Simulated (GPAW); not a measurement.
Runs of GPAW 26.7.0 on In. It takes space group Im-3m (No. 229, cubic). Conventional cell: a = 3.765 Å, b = 3.765 Å, c = 3.765 Å, α = 90.00°, β = 90.00°, γ = 90.00°. In (site symmetry m-3m) is surrounded by 8 In at 3.26 Å. This isn't the form of In at room conditions, which is tetragonal.

```tsv
task	level	potentials or basis	cell	optimizer	fmax	max steps	convergence	eigensolver	gap on the mesh (eV)	pressure (GPa)	relaxed volume (Å³/atom)
relaxation of cell and atoms	r2SCAN	GPAW PAW data sets (gpaw-data 1.2.1), pw	relaxed	BFGS	0.02 eV/Å	60	density=1e-05 forces=0.0001	-	none	0.0	26.41
relaxation of cell and atoms	RPBE	the program's PAW data sets (release 1.2.1) made for this functional, pw	relaxed	BFGS	0.02 eV/Å	60	density=1e-05 forces=0.0001	-	none	0.0	28.84
relaxation of cell and atoms	BLYP	PAW data sets generated in the run's folder for this functional, pw	relaxed	BFGS	0.02 eV/Å	60	density=1e-05 forces=0.0001	davidson	none	0.1	31.02
relaxation of cell and atoms	revPBE	the program's PAW data sets (release 1.2.1) made for this functional, pw	relaxed	BFGS	0.02 eV/Å	60	density=1e-05 forces=0.0001	-	none	0.0	(a)
relaxation of cell and atoms	LDA	the program's PAW data sets (release 1.2.1) made for this functional, pw	relaxed	BFGS	0.02 eV/Å	60	density=1e-05 forces=0.0001	-	none	0.0	24.65
relaxation of cell and atoms	PBEsol	PAW data sets generated in the run's folder for this functional, pw	relaxed	BFGS	0.02 eV/Å	60	density=1e-05 forces=0.0001	-	none	0.1	25.51
relaxation of cell and atoms	PBE	GPAW PAW data sets (gpaw-data 1.2.1), pw	relaxed	BFGS	0.02 eV/Å	60	density=1e-05 forces=0.0001	-	none	0.0	(b)
```

Alike in all rows: no spin polarisation; k mesh 10 × 10 × 10; cutoff (eV) 600; smearing fermi-dirac 0.05 eV.

Estimate the missing entries.

(a) 28.47; (b) 27.53.

Caveats: the real-space grid changes only in steps as the cell moves; the PAW data sets were made with another functional, which shifts forces and pressure a little (some runs); the volume moved by over 15 % at a fixed basis, so the end points are rough (some runs).

A k mesh can miss the band edges, and the runs leave out spin-orbit coupling on In.

A gap of «none» marks a metal or a gap under the smearing width.

Wall-clock times: PBE cell relaxation, 41 s; PBEsol cell relaxation, 45 s; revPBE cell relaxation, 53 s; RPBE cell relaxation, 54 s; LDA cell relaxation, 56 s; BLYP cell relaxation, 57 s; r2SCAN cell relaxation, 3.4 min. They ran on one thread of Arm Neoverse N1. Each time covers all that its run computed. The hosts were shared with other jobs, which can slow a run.
